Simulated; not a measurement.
What a change of settings does to a run on LuN

The cell is COD entry 9008670, as deposited and not checked against the literature; nothing was relaxed.

First run: DFT, PBE, PAW with the program's default frozen-core files, fully relativistic files with spin-orbit coupling.

Command: `dft run input.yaml --threads 1 --pin off --max-ram 2048MiB --backend cpu --events-out ev --progress --plain --runs-dir out` The run took 17 s on 1 thread of Arm Neoverse V2, on a shared host, peak memory 0.59 GiB.

```yaml
crystal:
  lattice:
    - [0.0, 2.383, 2.383]
    - [2.383, 0.0, 2.383]
    - [2.383, 2.383, 0.0]
  atoms:
    - { symbol: Lu, position: [0.0, 0.0, 0.0] }
    - { symbol: "N", position: [0.5, 0.5, 0.5] }
kpoints:
  mp_grid: { grid: [9, 9, 9] }
  band_path:
    path:
      - [0.0, 0.0, 0.0]
      - [0.5, 0.0, 0.5]
      - [0.625, 0.25, 0.625]
      - [0.375, 0.375, 0.75]
      - [0.0, 0.0, 0.0]
      - [0.5, 0.5, 0.5]
      - [0.5, 0.25, 0.75]
      - [0.5, 0.0, 0.5]
    npoints: 5
scf:
  occupations: { method: fermi_dirac, width: 0.03 }
hamiltonian:
  xc: pbe
  pseudopotentials: { kind: paw_fr }
output:
  forces: true
  stress: true
  eigenvalues: true
  efg: { contact_densities: true }
magnetization:
  noncollinear: true
  spin_orbit: true
```

Result: converged; pressure -1.00 GPa; no gap on the k mesh; 8 SCF iterations.

The input is then changed:

```diff
@@ -23,5 +23,5 @@
   occupations: { method: fermi_dirac, width: 0.03 }
 hamiltonian:
-  xc: pbe
+  xc: revpbe
   pseudopotentials: { kind: paw_fr }
 output:
@@ -30,4 +30,8 @@
   eigenvalues: true
   efg: { contact_densities: true }
+  write_density: true
+  write_potential: true
+  elf: true
+  volumetric_format: npy
 magnetization:
   noncollinear: true
```

Q: What does the second run give?

A: It converged; pressure 2.08 GPa; no gap on the k mesh; 8 SCF iterations.
